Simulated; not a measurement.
# Stress against strain in BaO

```yaml
crystal:
  lattice:
    - [0.00000, 2.75000, 2.75000]
    - [2.75000, 0.00000, 2.75000]
    - [2.75000, 2.75000, 0.00000]
  atoms:
    - { symbol: Ba, position: [0.00000, 0.00000, 0.00000] }
    - { symbol: O, position: [0.50000, 0.50000, 0.50000] }
```

Atom numbers follow the list: Ba1, O2.

Conventional cell: a = 5.500 Å, b = 5.500 Å, c = 5.500 Å, α = 90.00°, β = 90.00°, γ = 90.00°. Around Ba (atom 1) lie 6 O at 2.75 Å. O (atom 2) is surrounded by 6 Ba at 2.75 Å.

The cell is COD entry 5910030, as deposited and not checked against the literature; nothing was relaxed. It differs from other determinations.

Spin–orbit coupling is left out, though it moves levels of the heavy atoms by tenths of an eV or more.

Method: DFT, PBE, all-electron LAPW, scalar-relativistic.

Numerical set-up: a Γ-centred 8×8×8 k mesh, Fermi–Dirac smearing of 0.02 eV, basis error target 0.5 meV/atom, no spin polarisation.

The strain is applied along the Cartesian axes of the cell as listed (the other components stay zero). Fractional coordinates are held (clamped ions).

σ is the change of stress from the unstrained cell, whose pressure is 3.03 GPa (positive in compression); in σ tension is positive, so slopes are stress–strain coefficients at that pressure.

Only quantities that a quadratic follows smoothly over the whole series are listed; rougher ones are left out.

| εxx = εyy | σzz (GPa) | σxx (GPa) |
| --- | --- | --- |
| -0.0300 | -3.42 | -7.17 |
| -0.0100 | -1.08 | -2.09 |
| 0.0000 | 0.00 | 0.00 |
| 0.0100 | 1.03 | 1.83 |
| 0.0200 | 2.00 | 3.42 |
| 0.0300 | 2.92 | 4.81 |

Task: Fit the series and read off the stiffness at zero strain.

Result: Least-squares fits y = p0 + p1 x + p2 x² to the rows give σzz (GPa): p1 = 106, p2 = -280; σxx (GPa): p1 = 199, p2 = -1300. So 2 C12 = 106 GPa and C11 + C12 = 199 GPa.

Task: One run, at εxx = εyy = -0.0200, is withheld. Predict its row.

Result: The fits give -2.22, -4.51; the run gave -2.22, -4.47.

Time and hardware: 7 timed runs behind this (inputs of 2 atoms) took 17 to 21 s of wall time each (median 18 s), on one thread of various AMD EPYC, Arm Neoverse and Intel Xeon processors. Launch command of the longest: `dft run input.yaml --threads 1 --pin off --max-ram 3072MiB --backend cpu --events-out ev --progress --plain --runs-dir out`. The hosts were shared, and the program was a development build.
